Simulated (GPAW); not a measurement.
CsPbBr3:

```
CELL_PARAMETERS angstrom
5.87000 0.00000 0.00000
0.00000 5.87000 0.00000
0.00000 0.00000 5.87000
ATOMIC_POSITIONS crystal
Pb 0.50000 0.50000 0.50000
Cs 0.00000 0.00000 0.00000
Br 0.50000 0.50000 0.00000
Br 0.50000 0.00000 0.50000
Br 0.00000 0.50000 0.50000
```

Measurements of this composition are mostly on another form, of space group No. 62.

```yaml
Program: GPAW 26.7.0
Task: relaxation of cell and atoms
Functional: PBEsol
Dispersion: D3
Potentials_or_basis: PAW data sets generated in the run's folder for this functional
Cutoff: 600 eV
Basis: pw
k_mesh: 5 × 5 × 5
Occupations: fermi-dirac, width 0.05 eV
Spin: no spin polarisation
```

At the start: pressure -0.8 GPa; volume 40.45 Å³/atom.

Problem. Where does the relaxation end?

Solution. Over 3 steps the energy falls by 3.2 meV/atom and the volume is 39.09 Å³/atom (-3.4 %); space group Pm-3m (No. 221, to 0.05 Å).

Step by step:
```tsv
step	energy change (eV)	largest force (eV/Å)	pressure (GPa)	volume (Å³)
1	0.0000	0.0000	-0.79	202.26
2	-0.0016	0.0000	-0.75	201.92
3	-0.0161	0.0000	0.04	195.46
```

Final structure:
```cif
data_structure
_symmetry_space_group_name_H-M 'P 1'
_symmetry_Int_Tables_number 1
_cell_length_a 5.8035
_cell_length_b 5.8035
_cell_length_c 5.8035
_cell_angle_alpha 90.000
_cell_angle_beta 90.000
_cell_angle_gamma 90.000
_cell_volume 195.46
loop_
_atom_site_label
_atom_site_type_symbol
_atom_site_fract_x
_atom_site_fract_y
_atom_site_fract_z
_atom_site_occupancy
Pb1 Pb 0.50000 0.50000 0.50000 1
Cs1 Cs 0.00000 0.00000 0.00000 1
Br1 Br 0.50000 0.50000 0.00000 1
Br2 Br 0.50000 0.00000 0.50000 1
Br3 Br 0.00000 0.50000 0.50000 1
```

Caveat: the real-space grid changes only in steps as the cell moves.

Time and hardware: the PBEsol+D3 cell relaxation behind this (5 atoms in its input) needed 4.7 min of wall time on one thread of Intel Xeon at 2.5 GHz (Skylake/Cascade Lake). The host was shared with other jobs.
